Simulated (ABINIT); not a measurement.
Crystal: EuS.

```
Eu S
1.0
     0.00000    2.97850    2.97850
     2.97850    0.00000    2.97850
     2.97850    2.97850    0.00000
Eu S
1 1
Cartesian
  0.0000 0.0000 0.0000
  2.9785 2.9785 2.9785
```

| Quantity | Value |
| --- | --- |
| Program | ABINIT 10.8.3 (patched build) |
| Task | relaxation of cell and atoms |
| Functional | PBE |
| Potentials or basis | PseudoDojo NC SR PBE v0.4 lanthanides 3+ (4f in core; v0.4.1 standard for the other elements) |
| Cutoff | 707 eV |
| k mesh | 6 × 6 × 6 |
| Occupations | fermi-dirac, width 0.05 eV |
| Spin | collinear spin, ferromagnetic start |
| Starting moments | [7.0, 0.0] μB |

At the start: pressure -10.9 GPa; volume 26.42 Å³/atom.

**Question.** Where does the relaxation end?

**Answer.** Over 6 steps the energy falls by 173.5 meV/atom and the volume is 22.12 Å³/atom (-16.3 %); space group Fm-3m (No. 225, to 0.05 Å); moment 0.00 μB per cell.

The path:
```csv
step,energy change (eV),largest force (eV/Å),pressure (GPa),volume (Å³)
1,0.0000,0.0000,-10.89,52.85
2,-0.1116,0.0000,-9.60,51.11
3,-0.3029,0.0000,6.03,41.77
4,-0.3450,0.0000,-1.12,44.80
5,-0.3470,0.0000,-0.09,44.29
6,-0.3470,0.0000,0.00,44.24
```

Final structure:
```xyz
2
Lattice="0.0000 2.8072 2.8072 2.8072 0.0000 2.8072 2.8072 2.8072 0.0000" Properties=species:S:1:pos:R:3 pbc="T T T"
Eu    0.0000    0.0000    0.0000
S     2.8072    2.8072    2.8072
```

Caveat: the volume moved by over 15 %; the volume moved by -16 % from the deposited cell, more than functionals usually miss.

The PBE cell relaxation behind this (2 atoms in its input) took 5.4 min of wall time on one thread of Arm Neoverse V1. Launch command: `abinit run.abi > log 2>&1`. The host was shared, so the time is rough.
